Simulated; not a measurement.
What is wrong with this input? (Cu$_{3}$Sn)

Someone meant to compute Cu$_{3}$Sn with PBE, plane waves and PAW and wrote this input.

```yaml
crystal:
  lattice:
    - [4.32, 0.0, 0.0]
    - [0.0, 5.49, 0.0]
    - [0.0, 0.0, 4.74]
  atoms:
    - { symbol: Cu, position: [0.5, 0.0, 0.333] }
    - { symbol: Cu, position: [0.0, 0.5, 0.667] }
    - { symbol: Cu, position: [0.0, 0.25, 0.167] }
    - { symbol: Cu, position: [0.0, 0.75, 0.167] }
    - { symbol: Cu, position: [0.5, 0.75, 0.833] }
    - { symbol: Cu, position: [0.5, 0.25, 0.833] }
    - { symbol: Sn, position: [0.0, 0.0, 0.667] }
    - { symbol: Sn, position: [0.5, 0.5, 0.333] }
basis:
  ecutwfc: 420
kpoints:
  mp_grid: { grid: [8, 8, 8] }
hamiltonian:
  xc: pbe
scf:
  occupations: { method: gaussian, width: 0.1 }
  max_iter: 1
output:
  forces: true
  stress: true
  eigenvalues: true
```

Command:

```bash
dft run input.yaml --threads 2 --pin off --max-ram 5120MiB --backend cpu --events-out ev --progress --plain --runs-dir out
```

The program printed (HF is the Harris–Foulkes energy, dr2 the density residual in eV):

```text
Pseudopotential: Cu, paw, valence charge 19, recommended cutoff 420 eV (normal)
Pseudopotential: Sn, paw, valence charge 14, recommended cutoff 420 eV (normal)
Crystal: 8 atoms, lattice volume = 112.418 Å³
Basis set: ecut = 420 eV, 2199 PW (Γ), exchange–correlation on 60×80×64 points (8 copies of the dense FFT grid, shifted against one another)
Bands: 86, of which v1, the nominal top of the filled ones, is band 71 counted from 1 (70 counted from 0)
Symmetry: 8 space group operations
Space group: Pmmn (ITA 59), of the structure as read, at distance tolerance 4.8e-5 Å
k-points: 125 of 512
Initial density: superposition of atomic densities, corrected by the library's trained network
SCF iter   1: HF=-51799.219095 eV  Δρ=1.92e-3  dr2=2.66e-3
Error: did not converge after 1 iterations: dr2 = 2.66e-3 (threshold 1.00e-7), under the density mixer `msr1`, which `scf.mixing.algorithm: auto` chose by the deck's other keys (type `scf.mixing.algorithm: msr1` to keep it); raise `scf.max_iter`, which need not help a stalled SCF …
```

Problem. Which fault does the input hold?
A. A smearing that washes the moments out
B. An atom listed twice
C. A relaxation cut at too few steps
D. Fixed occupations on a metal
E. Too few SCF iterations allowed

Solution. E. The limit came before the density residual met its threshold. The cure is a higher or no limit.

The change to the input:

```diff
 scf:
-  max_iter: 1
```

The mended run converges, with a pressure of 4.55 GPa, a largest force of 0.536 eV/Å, no gap.

The mended run took 90 s on 2 threads of Intel(R) Xeon(R) Processor @ 2.50GHz (Skylake/Cascade Lake) (shared host), peak memory 1.1 GiB.